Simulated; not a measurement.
**CaBr2 (Pnnm) under several functionals**

Plane-wave DFT with scalar-relativistic PAW potentials. The same structure was relaxed (cell and atoms, symmetry kept) in separate runs at each level. No spin polarisation.

How do the levels LDA, PBE, PBE+D3(BJ) compare?

```csv
level,cutoff (eV),k mesh,V (Å³/atom),a (Å),b (Å),c (Å),gap (eV),B0 (GPa)
LDA,420,4×4×6,30.037,6.344,6.748,4.210,4.27,–
PBE+D3(BJ),420,4×4×6,31.970,6.472,6.894,4.299,4.54,–
PBE,420,4×4×6,34.190,6.710,6.969,4.387,4.55,20
```

The usual order of volumes, LDA < PBE, holds here (30.037, 34.190 Å³/atom). As a rule LDA overbinds; PBE's gradient term for exchange weakens bonds. Adding D3 to PBE changes the volume by -6.5 %; the term is attractive, so it pulls cells in. In ionic crystals its C6 for cations, set by coordination number and not by charge, is often too large, so it can pull in too far. Each gap belongs to its own cell, so it mixes the functional's effect with that of the volume; gaps are the least found on the k mesh or on a band path.

Time and hardware: 10 of the runs behind this (inputs of 6 atoms) took 32 to 98 s of wall time each (median 49 s), on 1 to 2 threads of Arm Neoverse V2 or Intel Xeon Platinum 8488C (Sapphire Rapids), where recorded. Some hosts were shared, and the program was a development build.
